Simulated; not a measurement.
NbC: elastic constants from stress and strain

```
CELL_PARAMETERS angstrom
0.00000 2.20000 2.20000
2.20000 0.00000 2.20000
2.20000 2.20000 0.00000
ATOMIC_POSITIONS crystal
Nb 0.00000 0.00000 0.00000
C 0.50000 0.50000 0.50000
```

Atom numbers follow the list: Nb1, C2.

The cell comes from COD entry 1011323, which wasn't checked; take it as a given geometry. It is an old determination, and later ones may differ.

Spin polarisation is left out, and whether a magnetic state lies lower isn't shown here.

All numbers below come from DFT, PBEsol, all-electron LAPW, scalar-relativistic.

Settings: a Γ-centred 14×14×14 k mesh, Fermi–Dirac smearing of 0.05 eV, basis error target 1 meV/atom, no spin polarisation.

The unstrained cell is at 11.58 GPa. Large strains and very small stresses are left out. Each strain is applied once, with fractional coordinates held (clamped ions), and σ below is the change of stress, positive in tension. One finite strain gives stress–strain coefficients at this pressure with an error of the order of the strain times third-order constants, a few per cent for each per cent of strain. In a metal the k mesh adds noise of tens of per cent to soft shears.

Task: Estimate the stiffness probed by this change, and the stress that it gives: equal xy, yz and zx engineering shear strains of -1 %.

Result: σxy = -1.81 GPa and γxy = 2εxy = -0.0100, so C44 (clamped ions) = σxy/γxy = 181 GPa.

Task: Estimate the stiffness probed by this change, and the stress that it gives: equal xy, yz and zx engineering shear strains of +1 %.

Result: σxy = 1.79 GPa and γxy = 2εxy = 0.0100, so C44 (clamped ions) = σxy/γxy = 179 GPa.

Timing: 3 timed runs behind this (inputs of 2 atoms) needed 12 to 72 s of wall time each, on one thread of AMD EPYC 9R45 (Zen 5) or Arm Neoverse V2. Launch command: `dft run input.yaml --threads 1 --pin off --max-ram 3072MiB --backend cpu --events-out ev --progress --plain --runs-dir out`. The hosts were shared with other jobs. The program was a development build.
